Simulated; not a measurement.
# CuCl2 (C2/m): one cell under locks on the spin (series 3), part 3 of 3

Task: run CuCl2 (C2/m) at one cell with the spin set up in several ways. Cell and atoms stay fixed.

DFT PBEsol+U (U_eff = 3 eV on Cu d), plane waves, PAW.

## (6) No spin polarisation

Contents of input.yaml:

```yaml
crystal:
  lattice:
    - [6.90380088, 0.0, 0.0]
    - [6.90380088, 3.29950042, 0.0]
    - [-3.26775041, 0.0, 5.77461073]
  atoms:
    - { symbol: Cu, position: [0.0, 0.0, 0.0] }
    - { symbol: Cl, position: [0.7246, 0.0, 0.2294] }
    - { symbol: Cl, position: [0.2754, 0.0, 0.7706] }
    - { symbol: Cu, position: [0.0, 0.5, 0.0] }
    - { symbol: Cl, position: [0.7246, 0.5, 0.2294] }
    - { symbol: Cl, position: [0.2754, 0.5, 0.7706] }
basis:
  ecutwfc: 420
  ecutrho_ratio: 4
kpoints:
  mp_grid: { grid: [7, 7, 4] }
hamiltonian:
  xc: pbesol
  hubbard:
    sites: [{ site: 0, l: d, u_eff: 3.0 }, { site: 3, l: d, u_eff: 3.0 }]
scf:
  occupations: { method: gaussian, width: 0.05 }
  lower_state_search: "off"
  max_iter: 150
output:
  forces: true
  stress: true
  eigenvalues: true
  populations: true
  hubbard: { sites: [{ site: 0, l: d }, { site: 3, l: d }] }
```

Command:

```console
$ dft run input.yaml --threads 4 --pin off --max-ram 6144MiB --backend cpu --events-out ev --progress --plain --runs-dir out
```

Log, cut to the lines that bear on the results:

```text
Warning: RAYON_NUM_THREADS=4 ignored (pool sized by the plan → 4); use --threads N
[...]
Cu: projections on atomic orbitals take those of the free atom [Ne] 3s2 3p6 3d10 4s1, of charge +0.00 (hamiltonian.pseudopotentials.projection_atoms); the dataset's partial waves leave at most 2.0e-6 of an orbital's norm unspanned inside its sphere
[...]
  spilling = 0.004910 (of n_electrons = 66.000000)
--- Occupation matrices: 2 shells (run DFT+U table (all-electron-ortho-atomic); ε = 1.72e-2) ---
  Cu0 d_3D: site group C2h (2/m)
  Cu0 d_3D -      Tr n = 4.8013  λ = 0.819 0.991 0.996 0.997 0.998  [yz 0.73 Bg(1.00) | 4× z2 0.25 Ag(0.75)]
  Cu3 d_3D: site group C2h (2/m)
  Cu3 d_3D -      Tr n = 4.8013  λ = 0.819 0.991 0.996 0.997 0.998  [yz 0.73 Bg(1.00) | 4× z2 0.25 Ag(0.75)]
  Tr n, λ and their labels are of the run-group-symmetrised matrices; stabiliser: 16 of 16 elements of G0×{1,Θ} (closed), max defect 3.8e-15 at τ = 3.6e-3
```

Run time: 9.7 s. Hardware: 4 threads of Intel Xeon Platinum 8259CL at 2.50GHz (Skylake/Cascade Lake), shared host; peak memory 0.79 GiB.

It ends with no gap, pressure -0.6 GPa, no moment over 0.05 μB in any sphere, largest force component 0.03 eV/Å, 8 symmetry operations imposed.

The shells' filling, with natural orbitals sorted by occupation:

| shell | channel | electrons | over 0.8 | 0.2 to 0.8 | under 0.2 |
| --- | --- | --- | --- | --- | --- |
| Cu 3d (atom 1) | each spin | 4.80 | 5 | 0 | 0 |

## (7) The states in order of energy

This closing draws on all 3 parts.

Energies count from the lowest free state and have the smearing extrapolated to zero; for held moments they are taken at the target, with the constraint's term.

| start | energy (meV/atom) | gap (eV) | pressure (GPa) | largest moment (μB) | SCF cycles | time |
| --- | --- | --- | --- | --- | --- | --- |
| total moment locked, 2.00 μB per cell [held] | 0.0 | 0.28 | 0.2 | 0.50 | 19 | 27 s |
| total moment held at first, then free, 1.00 μB per cell (earlier series) | 0.0 | 0.28 | 0.2 | 0.50 | 20 | 29 s |
| antiferromagnetic start, free | 0.1 | 0.34 | 0.2 | 0.49 | 19 | 15 s |
| site moments held (series factor 1.05; the input gives the size) [held] | 0.6 | 0.39 | 0.2 | 0.52 | 29 | 35 s |
| no spin polarisation | 49.9 | metal | -0.6 | 0.00 | 16 | 9.7 s |
| total moment locked, 2.20 μB per cell [held] | 92.3 | partly filled | 0.5 | 0.52 | 20 | 27 s |

The 2 free runs end within about 1 meV/atom of each other, though their total moments differ, so the states are not the same. Without spin polarisation the energy is 50 meV/atom higher. The lock of «total moment locked, 2.00 μB per cell» costs nothing: that run ends at the energy of the lowest free state. The lowest state found need not be the ground state, and the geometry wasn't relaxed for any of them.
